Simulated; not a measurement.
**TiSi: the effect of functional**

The system is TiSi.

```xyz
2
Lattice="3.8489 0.0000 0.0000 0.0000 1.8305 2.1676 0.0000 -1.8305 2.1676" Properties=species:S:1:pos:R:3 pbc="T T T"
Ti    0.0000    0.0000    0.1944
Si    1.9245    0.0000    2.4133
```

The cell comes from a database or a generator and needn't be the stable form of this composition.

The cell isn't the ideal one: volume scaled by 1.04.

Alike in all runs:

- Program: an electronic-structure code
- Task: single point
- Potentials or basis: all-electron LAPW, scalar-relativistic
- Cutoff: 231 eV (chosen from the basis error)
- Basis error allowed: 0.001 eV/atom
- k mesh: 7 × 10 × 10
- Occupations: fermi-dirac, width 0.05 eV
- Spin: no spin polarisation

| functional | pressure (GPa) | largest force (eV/Å) |
| --- | --- | --- |
| LDA | ? | ? |
| PBEsol | -9.1 | 0.03 |
| r2SCAN | -6.9 | 0.03 |

Problem. What does the run with functional LDA give?

Solution. Pressure -12.4 GPa; largest force 0.02 eV/Å.

Wall time of the runs with 2 atoms in the input: PBEsol single point, 38 s; LDA single point, 40 s; r2SCAN single point, 49 s. They ran on one thread of Arm Neoverse N1. Each time covers all that its run computed. The hosts were shared, so the times are rough. The program was a development build.
